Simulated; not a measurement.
# HgS (P3_221): energy and pressure against volume

One table from this session's results is given with a row withheld; the runs are named, their logs left out.

Method: DFT PBE, scalar-relativistic, plane waves, PAW.

The runs add the D3(BJ) dispersion term to the functional named.

### The starting structure

Symmetry: P3_221, No. 154, trigonal system. The conventional cell has a = 4.166 Å, b = 4.166 Å, c = 9.507 Å, α = 90.00°, β = 90.00°, γ = 120.00°. Hg (site symmetry 2) is surrounded by 2 S at 2.40 Å. S (site symmetry 2) has 2 Hg at 2.40 Å as nearest neighbours.

Structure file:

```xyz
6
Lattice="4.1659 0.0000 0.0000 -2.0829 3.6078 0.0000 0.0000 0.0000 9.5074" Properties=species:S:1:pos:R:3 pbc="T T T"
Hg    2.9780    0.0000    6.3382
Hg   -1.4890    2.5790    3.1691
Hg    0.5939    1.0287    0.0000
S     2.0732    0.0000    1.5846
S    -1.0366    1.7954    7.9228
S     1.0463    1.8123    4.7537
```

This cell comes from an earlier session at PBE: 23.815 Å³/atom at -0.02 GPa, on a 8×8×4 mesh.

Set-up of the first run:

input.yaml

```yaml
crystal:
  lattice:
    - [4.1095708451, 0.0, 0.0]
    - [-2.0547854225, 3.5589927505, 0.0]
    - [0.0, 0.0, 9.3788798464]
  atoms:
    - { symbol: Hg, position: [0.7148510786, 0.0, 0.6666666667] }
    - { symbol: Hg, position: [0.0, 0.7148510786, 0.3333333333] }
    - { symbol: Hg, position: [0.2851489214, 0.2851489214, 0.0] }
    - { symbol: S, position: [0.4976643956, 0.0, 0.1666666667] }
    - { symbol: S, position: [0.0, 0.4976643956, 0.8333333333] }
    - { symbol: S, position: [0.5023356044, 0.5023356044, 0.5] }
basis:
  ecutwfc: 420
  ecutrho_ratio: 4
kpoints:
  mp_grid: { grid: [8, 8, 4] }
hamiltonian:
  xc: pbe
  dispersion: d3bj
scf:
  occupations: { method: gaussian, width: 0.05 }
output:
  forces: true
  stress: true
  eigenvalues: true
relax:
  f_tol: 0.01
  max_steps: 40
  cell: { stress_tol: 0.1, fix: [volume] }
```

The run is started by

```console
$ dft run input.yaml --threads 2 --pin off --max-ram 5120MiB --backend cpu --events-out ev --progress --plain --runs-dir out
```

Among the steps run: Volume × 0.96; Volume × 1.04; Volume × 0.92; Volume × 0.88; Volume × 0.84; Volume × 0.8.

One of the session's tables, all rows but one given; the rest of the session is left out.

It belongs to the step «The curve». 

```
volume (Å³/atom)  energy above the lowest (meV/atom)  pressure (GPa)  gap on the mesh (eV)
          19.052                               131.0            12.0                  0.20
          20.005                                72.2             8.0                  0.65
          20.957                                34.5             4.8                  0.88
          21.910                                12.9             2.6                  0.99
          22.862                                   ?               ?                     ?
          23.815                                 0.0             0.0                  1.28
          24.768                                 2.6            -0.8                  1.42
```

Estimate the missing values for volume (Å³/atom) = 22.862.

Worked estimate for «energy above the lowest (meV/atom)». A straight line through the neighbours (21.910, 12.9) and (23.815, 0.0) gives 12.9 + (0.0 − 12.9) × (22.862 − 21.910) / (23.815 − 21.910) = 6.5; a parabola fitted to 4 rows on both sides gives 2.4.

**Answer.** energy above the lowest (meV/atom): 2.6; pressure (GPa): 1.0; gap on the mesh (eV): 1.12. In «energy above the lowest (meV/atom)» the line misses by +3.9 and the parabola by -0.2.

Limits of these values: Other structures may be lower in enthalpy at these pressures.

Wall time of the runs with 6 atoms in the input, where recorded: PBE+D3(BJ) fixed-volume relaxation (6 runs), 1.9 to 2.4 min each; PBE+D3(BJ) cell relaxation, 2.9 min. They ran on 2 threads of Intel Xeon at 2.5 GHz (Skylake/Cascade Lake). Each time covers all that its run computed. The hosts were shared, and the program was a development build.
